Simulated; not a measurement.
## HCOOH on several surfaces: where does it stick?

Plane-wave DFT, PBE+D3(BJ), scalar-relativistic PAW potentials, cutoff 420 eV, no spin-orbit coupling; no spin polarisation. One HCOOH on the relaxed slab of each surface, relaxed from 2 to 3 starts; the lowest end is kept. E_ads counts from the clean slab and the free molecule, negative is bound, no zero-point or thermal terms.

| surface | area per molecule (Å²) | slab thickness (Å) |
| --- | --- | --- |
| TaN (Fm-3m)(100), top plane TaN | 38 | 4.4 |
| GaAs (F-43m)(110), top plane GaAs closed with Cl | 46 | 6.0 |
| GaN (P6_3mc)(100), top plane GaN | 33 | 6.5 |

Task: Order the surfaces by binding, and say what becomes of the molecule.

Result:
```csv
surface,E_ads (eV),ends as,lowest atom over the slab (Å)
"GaN (P6_3mc)(100), top plane GaN",-3.27,H + HCO₂,0.94
"TaN (Fm-3m)(100), top plane TaN",-2.07,one piece,1.61
"GaAs (F-43m)(110), top plane GaAs closed with Cl",-0.27,one piece,1.38
```

Task: What does that mean for selective growth or etching at 400 K?

Result: Where it stays in one piece the residence time is τ = 10⁻¹³ s × exp(−E_ads/k_BT): TaN (Fm-3m)(100), top plane TaN 10^13 s, GaAs (F-43m)(110), top plane GaAs closed with Cl 10^-10 s. Times of over a second mean that it doesn't desorb within a process step: it stays, reacts or is displaced. Where it came apart without a barrier in the relaxation, the energy is that of a reaction, and the way back is recombination. The spread of 3.00 eV between the strongest and the weakest surface is 87 k_BT, which favours GaN (P6_3mc)(100), top plane GaN. Selectivity in a process also hangs on barriers, coverage, defects and the groups that really cover the surface; few starts were tried, so lower ends can exist.

Spin-orbit coupling, left out, matters for the members with heavy elements. Slabs are thin, meshes coarse (errors of a tenth or two of an eV), and their faces ideal or simply closed, not reconstructed as in a reactor.

Cost: about 440 core-minutes for the runs cited, on Intel Xeon Platinum 8259CL (Skylake/Cascade Lake), Intel Xeon Processor @ 2.70GHz (shared hosts).